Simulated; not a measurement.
Sm on a Sr site in SrCl2: two starts of the same cell

Computed with a plane-wave PAW code (scalar-relativistic, PAW set soft_2): PBEsol+U (Sm 4 eV), collinear spin, 420 eV cutoff, k-mesh 2×2×2.

The host crystal:

```yaml
crystal:
  lattice:
    - [0.00000, 3.45383, 3.45383]
    - [3.45383, 0.00000, 3.45383]
    - [3.45383, 3.45383, 0.00000]
  atoms:
    - { symbol: Sr, position: [0.00000, 0.00000, 0.00000] }
    - { symbol: Cl, position: [0.75000, 0.75000, 0.75000] }
    - { symbol: Cl, position: [0.25000, 0.25000, 0.25000] }
```

The dopant sits at (0.000, 0.000, 0.000) in fractions of that cell, in a supercell of 24 atoms (matrix rows [[0,-2,2],[0,0,2],[-2,0,2]]). It takes 1 of 8 such atoms, so the crystal is heavily doped. The two runs start Sm with different moments and its neighbours at different distances; then the atoms relax.

| start | starting moment on Sm (μB) | final moment along the start's (μB) | moment of the cell (μB) | 4f electrons (Löwdin, with covalent weight) | nearest neighbours (Å) | gap on the mesh (eV) | carrier in a band of the host |
| --- | --- | --- | --- | --- | --- | --- | --- |
| first (2.99 Å to the neighbours) | 6 | 5.86 | 6.00 | 6.0 | 8 Cl at 2.99 | 2.65 | no |
| second (2.89 Å to the neighbours) | 5 | 5.86 | 6.00 | 6.0 | 8 Cl at 2.98 | 2.62 | no |

Question: Which start ends lower?

Answer: Neither: both end within 0.01 eV, with a moment that matches Sm2+ (4f6).

Caveats: open f or d shells may hold a state above the lowest; the supercell is small; the atoms kept the symmetry of the start, so a distorted state could lie lower; a known weakness of the program can leave open 4f or 5f shells on a higher state.

Cost: 7 of the runs behind this needed 0.88 to 50 s of wall time each (median 5.5 s), on 8 threads of Arm Neoverse V2. Among them: PBEsol cell relaxation (3 atoms), 1.2 s; PBEsol single point (24 atoms), 2.1 s; PBEsol phonon run, 5.5 s; PBEsol+U relaxation (3 runs, 24 atoms), 7.7 to 50 s each. Each time covers all that its run computed. The machines were shared with other jobs. The program was a development build.
